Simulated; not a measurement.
# TaRu: the cost of one run

Computed with an electronic-structure code (DFT PBEsol, scalar-relativistic, plane waves, PAW, unless a step's input says otherwise).

2 further runs of the same task are left out: 2 set aside as unsound or not needed. Runs told in other sessions of the task aren't counted.

### 1 The starting structure

The structure is cubic, space group Pm-3m (No. 221). Conventional cell: a = 3.140 Å, b = 3.140 Å, c = 3.140 Å, α = 90.00°, β = 90.00°, γ = 90.00°. Ta (site symmetry m-3m) is surrounded by 8 Ru at 2.72 Å. Ru (site symmetry m-3m) is surrounded by 8 Ta at 2.72 Å.

As a file:

```
CELL_PARAMETERS angstrom
3.13981 0.00000 0.00000
0.00000 3.13981 0.00000
0.00000 0.00000 3.13981
ATOMIC_POSITIONS crystal
Ta 0.50000 0.50000 0.50000
Ru 0.00000 0.00000 0.00000
```

It is the result of an earlier relaxation at this level (volume 15.48 Å³/atom; gap on the mesh: none (metal)).

### 2 The reference cell

Reference values: F = -15623.5338 eV; pressure 0.07 GPa; largest force 0.000 eV/Å; gap on the mesh none (metal). It was computed beforehand with the settings of the runs below.

### 3 Next: a strain scan

The cell is strained by ε times the Voigt pattern (0, 0, 0, 0, 1, 0) (xx, yy, zz, yz, xz, xy; engineering shear), with fractional coordinates fixed (clamped ions). The stress on the pattern is the sum of the stress components weighted by it, tension positive.

### 4 ε = -0.1500

Contents of input.yaml:

```yaml
crystal:
  lattice:
    - [3.1398067985, 0.0, -0.2354855099]
    - [0.0, 3.1398067985, 0.0]
    - [-0.2354855099, 0.0, 3.1398067985]
  atoms:
    - { symbol: Ta, position: [0.5, 0.5, 0.5] }
    - { symbol: Ru, position: [0.0, 0.0, 0.0] }
basis:
  ecutwfc: 420
kpoints:
  mp_grid: { grid: [20, 20, 20] }
hamiltonian:
  xc: pbesol
scf:
  occupations: { method: gaussian, width: 0.15 }
output:
  forces: true
  stress: true
  eigenvalues: true
```

Launch:

```
> dft run input.yaml --threads 1 --pin off --max-ram 2560MiB --backend cpu --events-out ev --progress --plain --runs-dir out
```

What time and memory should one allow on 1 thread of Intel Xeon Platinum 8488C (Sapphire Rapids), shared host?

About 27 s, with a peak of 0.85 GiB.
